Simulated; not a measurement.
Input and command of a calculation (plane waves; scalar-relativistic PAW potentials unless the input names others):

```yaml
crystal:
  lattice:
    - [0.0, 2.13515, 2.13515]
    - [2.13515, 0.0, 2.13515]
    - [2.13515, 2.13515, 0.0]
  atoms:
    - { symbol: Mg, position: [0.0, 0.0, 0.0] }
    - { symbol: O, position: [0.5, 0.5, 0.5289777502] }
basis:
  ecutwfc: 420
kpoints:
  mp_grid: { grid: [10, 10, 10] }
hamiltonian:
  xc: scan0x
scf:
  occupations: { method: gaussian, width: 0.05 }
  max_iter: 75
output:
  forces: true
  eigenvalues: true
  stress: true
```

```bash
dft run input.yaml --threads 1 --pin off --max-ram 2560MiB --backend cpu --events-out ev --progress --plain --runs-dir out
```

Q: What is wrong with this input?

A: The program refuses it, because of an unknown functional (hamiltonian.xc: "pbe" → "scan0x"). With the sound run's settings it is accepted.

Abridged log:
```
Error: YAML parse error: error: line 14 column 7: hamiltonian.xc: unknown variant `scan0x`, expected one of `lda`, `lda-pw`, `pw92`, `pbe`, `pbesol`, `rpbe`, `revpbe`, `blyp`, `pbe0`, `revpbe0`, `b3lyp`, `b3lyp5`, `hse06`, `wpbeh`, `hiss`, `lc_wpbe`, `cam_b3lyp`, `hf`, `r2scan`, `r2scanh`, `r2scan0`, `r2scan50`
  --> <input>:14:7
   |
12 |   mp_grid: { grid: [10, 10, 10] }
13 | hamiltonian:
14 |   xc: scan0x
   |       ^ hamiltonian.xc: unknown variant `scan0x`, expected one of `lda`, `lda-pw`, `pw92`, `pbe`, `pbesol`, `rpbe`, `revpbe`, `blyp`, `pbe0`, `revpbe0`, `b3lyp`, `b3lyp5`, `hse06`, `wpbeh`, `hiss`, `lc_wpbe`, `cam_b3lyp`, `hf`, `r2scan`, `r2scanh`, `r2scan0`, `r2scan50`
15 | scf:
16 |   occupations: { method: gaussian, width: 0.05 }
   |
```